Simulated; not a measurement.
The calculation used DFT PBE, scalar-relativistic, plane waves, PAW. All cells share a 420 eV cutoff and Γ-centred k meshes spaced about 0.3 Å⁻¹ or finer (0.25 for metals, 2π included). No spin polarisation.

These are static total energies at zero pressure.

Two relaxed structures of LaP5:

A.

```yaml
crystal:
  lattice:
    - [5.62296, -1.72336, 0.00000]
    - [5.62296, 1.72336, 0.00000]
    - [-3.35520, 0.00000, 5.86211]
  atoms:
    - { symbol: La, position: [0.65070, 0.65070, 0.73072] }
    - { symbol: P, position: [0.00638, 0.00638, 0.94639] }
    - { symbol: P, position: [0.36745, 0.36745, 0.67530] }
    - { symbol: P, position: [0.88701, 0.88701, 0.42407] }
    - { symbol: P, position: [0.56505, 0.56505, 0.21905] }
    - { symbol: P, position: [0.35675, 0.35675, 0.17115] }
```

B.

```yaml
crystal:
  lattice:
    - [0.00000, 5.31438, 5.31438]
    - [5.31438, 0.00000, 5.31438]
    - [5.31438, 5.31438, 0.00000]
  atoms:
    - { symbol: La, position: [0.50000, 0.50000, 0.50000] }
    - { symbol: La, position: [0.25000, 0.25000, 0.25000] }
    - { symbol: P, position: [0.51974, 0.98026, 0.98026] }
    - { symbol: P, position: [0.98026, 0.51974, 0.51974] }
    - { symbol: P, position: [0.51974, 0.98026, 0.51974] }
    - { symbol: P, position: [0.98026, 0.51974, 0.98026] }
    - { symbol: P, position: [0.51974, 0.51974, 0.98026] }
    - { symbol: P, position: [0.98026, 0.98026, 0.51974] }
    - { symbol: P, position: [0.37626, 0.87458, 0.87458] }
    - { symbol: P, position: [0.87458, 0.37626, 0.87458] }
    - { symbol: P, position: [0.87458, 0.87458, 0.37626] }
    - { symbol: P, position: [0.87458, 0.87458, 0.87458] }
```

Task: Which form is favoured at zero pressure, and by what margin per atom?

Result: A is lower, by 16 meV/atom. A has space group Cm (No. 8), 18.9 Å³/atom and no gap on its mesh; B has space group F-43m (No. 216), 25.0 Å³/atom and a gap of 0.68 eV. Counting P atoms around La (those within 1.25 times the shortest such distance or 1.15 times the sum of covalent radii; a plus sign parts nearer from farther groups; the shortest distance is added where it is long for a bond; a slash parts the counts of unlike sites), A has La 10+2 and B has La 6/12+12 from 3.8 Å. A holds P–P nets (shortest 2.20 Å); B holds P–P units of three or more atoms (shortest 2.18 Å). The denser one is the lower, and pressure would at first widen the difference. In A, La is surrounded by 10 P at 3.02–3.22 Å, 2 La at 3.45 Å and 2 P at 3.51–3.58 Å; P on its first site has 4 P at 2.36–2.43 Å, 1 P at 3.09 Å, 2 La at 3.17 Å, 2 P at 3.26 Å, 3 P at 3.45 Å and 1 La at 3.51 Å; around P on its second site lie 4 P at 2.43–2.50 Å and 3 La at 3.02–3.16 Å; 3 more sites not described. In B, La on its first site is surrounded by 12 P at 3.76 Å and 12 P at 4.41 Å; La on its second site has 6 P at 2.87 Å; around P on a site of symmetry 2mm lie 2 P at 2.18 Å, 1 La at 2.87 Å, 4 P at 3.46 Å and 2 La at 3.76 Å; 1 more site not described. Both come from trial cells of a structure search. A cell as deposited in COD, relaxed alike to P2_1/m, lies 263 meV/atom below the lower of the two.

For metals, differences of a few meV/atom aren't resolved. Kohn–Sham gaps at this level usually fall short of measured ones. Cells relaxed within their symmetry can be saddle points.

Timing: 3 of the runs behind this (PBE cell relaxation; inputs of 6 to 12 atoms) needed 5.5 to 20 min of wall time each, on one thread of Intel Xeon at 2.5 GHz (Skylake/Cascade Lake). Launch command: `dft run input.yaml --threads 1 --pin off --max-ram 2560MiB --backend cpu --events-out ev --progress --plain --runs-dir out`. The hosts were shared, so the times are rough. The program was a development build.
